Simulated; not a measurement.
# Band structure of Cs₂O

```
CELL_PARAMETERS angstrom
2.12800 1.22860 6.33000
-2.12800 1.22860 6.33000
0.00000 -2.45720 6.33000
ATOMIC_POSITIONS crystal
Cs 0.25600 0.25600 0.25600
Cs 0.74400 0.74400 0.74400
O 0.00000 0.00000 0.00000
```

Atom numbers follow the list: Cs1, Cs2, O3.

The cell is COD entry 9009127, as deposited and not checked against the literature; nothing was relaxed.

No spin–orbit coupling, which matters for the heavy atoms here.

Level of theory: DFT, LDA, all-electron LAPW, scalar-relativistic.

The runs use a Γ-centred 8×8×8 k mesh, Fermi–Dirac smearing of 0.03 eV, basis error target 1 meV/atom, no spin polarisation.

Points in fractions of the reciprocal vectors of this cell: Γ (0, 0, 0), T (0.5, 0.5, 0.5), H2 (0.808, 0.192, 0.5), H0 (0.5, -0.192, 0.192), L (0.5, 0, 0), S0 (0.346, -0.346, 0), S2 (0.654, 0, 0.346), F (0.5, 0, 0.5). The path runs Γ–T–H2–H0–L–Γ–S0–S2–F. Energies are in eV from the top of the valence band; (×n) counts levels within 4 meV of each other, which need not be degenerate by symmetry.

Problem. Is there a gap, and where are the band edges?

Solution. 0.95 eV, indirect from L (0.5, 0, 0) to Γ.

Problem. List the levels between -14 and 4.5 eV at the symmetry points.

Solution. 
Γ: -8.86, -7.83 (×2), -7.57 (×2), -7.41, -0.98, -0.64 (×2), 0.95, 3.52
T: -8.28, -8.12, -7.73 (×2), -7.68 (×2), -1.02, -0.61 (×2), 2.40, 2.96, 4.41
H2: -8.94, -8.76, -8.26, -8.10, -7.82, -7.72, -0.42, -0.17, -0.16, 2.95, 3.11, 3.47
H0: -8.94, -8.76, -8.26, -8.10, -7.82, -7.72, -0.42, -0.17, -0.16, 2.95, 3.11, 3.47
L: -8.80, -8.33, -8.24, -8.15, -8.10, -7.82, -0.57, -0.25, 0.00, 2.89, 3.22, 4.17, 4.33
S0: -8.88, -8.82, -8.22, -8.17, -7.77 (×2), -0.37, -0.21, -0.15, 2.91, 3.14, 3.59
S2: -8.88, -8.82, -8.22, -8.17, -7.77 (×2), -0.37, -0.21, -0.15, 2.91, 3.14, 3.59
F: -9.15, -8.63, -8.28, -7.95, -7.61, -7.58, -0.70, -0.36, -0.07, 2.29, 2.49, 3.18

Kohn–Sham gaps of semilocal functionals usually fall short of measured ones.

The run behind this (3 atoms in its input) took 67 s (wall time) on one thread of Arm Neoverse V1, with a peak memory of 0.44 GiB. Launch command: `dft run input.yaml --threads 1 --pin off --max-ram 4096MiB --backend cpu --events-out ev --progress --plain --runs-dir out`. The host was shared with other jobs. The program was a development build.
